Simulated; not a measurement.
Space group R3m:H (No. 160). a = 3.283 Å, b = 3.283 Å, c = 18.992 Å, α = 90.00°, β = 90.00°, γ = 120.00°
```csv
atom,site,symmetry,x,y,z
Mo,3a,3m,0.6667,0.3333,0.0002
Se,3a,3m,0.0000,0.0000,0.2455
Se,3a,3m,0.3333,0.6667,0.0881
```

Equation of state of this MoSe$_{2}$ structure (not necessarily the ground state), with shape and atoms relaxed at each volume where symmetry leaves them free. Computed with DFT PBE+D3(BJ), scalar-relativistic, plane waves, PAW.

Plane waves to 420 eV, a k mesh through Γ of 9×9×9 on the computed 3-atom cell and Gaussian smearing (0.02 eV); no spin polarisation.

```tsv
V (Å³/atom)	E − E(largest V) (meV/atom)	P (GPa)	gap on mesh (eV)
17.328	46.16	10.60	0.36
17.919	14.23	6.85	0.49
18.510	-5.39	3.91	0.62
19.101	-15.45	1.66	0.74
19.691	-18.34	0.00	0.85
20.282	-16.10	-1.13	0.97
20.873	-10.46	-1.85	1.07
21.661	0.00	-2.31	1.21
```

Fit a third-order Birch–Murnaghan equation to E(V).

V0 = 19.71 Å³/atom, B0 = 45 GPa, B0' = 10.7. B0' is unusual or poorly fixed by this range.

This form isn't the usual stable structure of the compound.

Wall times with 3 atoms in the input, where recorded: PBE+D3(BJ) cell relaxation, 42 s; PBE+D3(BJ) fixed-volume relaxation (7 runs), 52 to 75 s each. They ran on one thread of Arm Neoverse V2. This isn't a like-for-like benchmark. The hosts were shared, so the times are rough. The program was a development build.
